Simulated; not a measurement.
Run, YbFe2

Input file of the program:

```yaml
crystal:
  lattice:
    - [0.0, 3.66247296, 3.66247296]
    - [3.66247296, 0.0, 3.66247296]
    - [3.66247296, 3.66247296, 0.0]
  atoms:
    - { symbol: Fe, position: [0.625, 0.625, 0.625] }
    - { symbol: Fe, position: [0.125, 0.625, 0.625] }
    - { symbol: Fe, position: [0.625, 0.625, 0.125] }
    - { symbol: Fe, position: [0.625, 0.125, 0.625] }
    - { symbol: Yb, position: [0.0, 0.0, 0.0] }
    - { symbol: Yb, position: [0.25, 0.25, 0.25] }
kpoints:
  mp_grid: { grid: [6, 6, 6], shift: [0, 0, 0] }
  band_path:
    path:
      - [0.0, 0.0, 0.0]
      - [0.5, 0.0, 0.5]
      - [0.625, 0.25, 0.625]
      - [0.375, 0.375, 0.75]
      - [0.0, 0.0, 0.0]
      - [0.5, 0.5, 0.5]
      - [0.5, 0.25, 0.75]
      - [0.5, 0.0, 0.5]
    npoints: 8
magnetization:
  spin_polarized: false
scf:
  occupations: { method: fermi_dirac }
  lower_state_search: "off"
  max_iter: 200
hamiltonian:
  pseudopotentials: { kind: paw }
  xc: pbe
basis:
  ecutwfc: 420
  fft_grid_basis: typed
output:
  forces: true
  stress: true
  eigenvalues: true
  bader: true
  populations: true
  elf: true
  write_potential: true
  volumetric_format: npy
  dos:
    e_range: [-12, 8]
    de: 0.05
    projected: { site_lists: { Fe: [Fe], Yb: [Yb] } }
checkpoint:
  read: saved_state
```

The run starts from an earlier solution of this cell. 

Excerpt of what it printed:

```
SCF iter   1: F=—  Δρ=4.55e-3  dr2=1.31e-2
SCF iter   2: F=—  Δρ=2.05e-3  dr2=2.76e-3
SCF iter   3: F=—  Δρ=7.39e-4  dr2=3.85e-4
SCF iter   4: F=—  Δρ=3.64e-4  dr2=6.16e-5
SCF iter   5: F=—  Δρ=1.75e-4  dr2=2.65e-5
SCF iter   6: F=—  Δρ=8.18e-5  dr2=2.72e-6
SCF iter   7: F=—  Δρ=1.92e-5  dr2=1.78e-7
SCF iter   8: F=—  Δρ=2.36e-5  dr2=3.35e-7
SCF iter   9: F=-45510.4677 eV  Δρ=1.90e-6  dr2=2.42e-9
Free energy (F): -45510.4677 eV
Harris-Foulkes:  -45510.4677 eV  (|F-HF|=2.12e-9)
Internal energy: -45509.8165 eV  (E = F + TS)
E sigma→0 (E₀):  -45510.1421 eV
Entropy (-TS):   -0.6512 eV (-108.539 meV/atom)
Fermi energy:    16.1170 eV
--- Per-component energies (eV) ---
  E_band       = -711.9584
  E_kinetic    = 2132.3101
  E_local      = -19391.3772  (includes V_loc(G=0)·N_el)
  E_nonlocal   = 1926.6017
  E_hartree    = 8283.9522
  E_xc         = -805.3394
  E_vxc        = -1023.2288  (∫ρ·V_xc dr)
  E_paw        = -20146.9363  (= ΣΔE_a)
  E_vpaw       = -924.1674  (= ΣTr[D̂ρ^β])
  E_aug_tail   = 0.0032  (compensation charges beyond the density's cutoff)
  E_ewald      = -17509.0308
  E_smearing   = -0.6512  (= −TS)
--- Stress (GPa, compression-positive) ---
      -11.1291       0.0000       0.0000
        0.0000     -11.1291       0.0000
        0.0000       0.0000     -11.1291
  P = ⅓ Tr σ = -11.1291 GPa (-111.291 kbar)
--- Löwdin populations: 6 sites ---
  site symbol       q [e]
     0     Fe     15.6037
     1     Fe     15.6037
     2     Fe     15.6037
     3     Fe     15.6037
     4     Yb     24.4851
     5     Yb     24.4851
  spilling = 0.0055 (of n_electrons = 112.0000)
--- Bader charges: 6 sites ---
  site symbol  charge [e]  shift [e]
     0     Fe     -0.5898     0.0000
     1     Fe     -0.5897     0.0000
     2     Fe     -0.5898     0.0000
     3     Fe     -0.5897     0.0000
     4     Yb      1.1795     0.0000
     5     Yb      1.1795     0.0000
```

Absolute energies hang on the potentials; compare differences alone.

Origin: a database entry at a rescaled volume. Caveats: no spin polarisation, so a magnetic state may lie lower; atoms or cell far from equilibrium; f levels without a U or exact exchange are poorly placed.

The run behind this (6 atoms in its input) needed 49 s of wall time on one thread (processor not recorded). The program was a development build.
